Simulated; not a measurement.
BaTe under changes of volume

One of the cells (39.652 Å³/atom); the others are scaled copies at fixed shape and fractional positions:

```xyz
2
Lattice="0.0000 3.4100 3.4100 3.4100 0.0000 3.4100 3.4100 3.4100 0.0000" Properties=species:S:1:pos:R:3 pbc="T T T"
Ba    0.0000    0.0000    0.0000
Te    3.4100    3.4100    3.4100
```

- Program: an electronic-structure code
- Functional: r2SCAN
- Potentials or basis: all-electron LAPW, scalar-relativistic
- Cutoff: 136 eV (chosen from the basis error)
- Basis error allowed: 0.001 eV/atom
- k mesh: 7 × 7 × 7
- Occupations: fermi-dirac, width 0.05 eV
- Spin: no spin polarisation

| volume (Å³/atom) | energy over the lowest point (meV/atom) | pressure (GPa) | gap on the mesh (eV) |
| --- | --- | --- | --- |
| 37.273 | ? | ? | ? |
| 38.066 | 91.20 | 6.2 | 1.73 |
| 38.859 | 63.53 | 5.1 | 1.78 |
| 39.652 | 41.03 | 4.1 | 1.83 |
| 40.445 | 23.23 | 3.2 | 1.88 |
| 41.238 | 9.69 | 2.3 | 1.92 |
| 42.031 | 0.00 | 1.6 | 1.96 |

Problem. What does the run at 37.273 Å³/atom give?

Solution. Energy over the lowest point 124.59 meV/atom; pressure 7.4 GPa; gap on the mesh 1.67 eV.

Worked out: A Birch-Murnaghan fit of order 3 (a polynomial in V^(-2/3)) to the other rows has no minimum within the range. It gives 124.60 meV/atom at 37.273 Å³/atom, against the run's 124.59, and -dE/dV = 7.4 GPa, against 7.4. A straight line through the other rows of the gap, of slope 2.34 eV per unit of ln V, extrapolates to 1.68 eV, against the run's 1.67.

Energies are extrapolated to zero smearing.

Caveats: spin-orbit coupling is left out, which moves the levels of the heavy elements; an odd mesh through Γ misses points on the zone boundary, where band edges often lie.

Timing: 7 timed runs behind this (r2SCAN single point; inputs of 2 atoms) took 4.2 to 6.5 s of wall time each (median 5.5 s), on one thread of Intel Xeon 6975P-C (Granite Rapids). Launch command: `dft run input.yaml --threads 1 --pin off --max-ram 3072MiB --backend cpu --events-out ev --progress --plain --runs-dir out`. The hosts were shared, so the times are rough. The program was a development build.
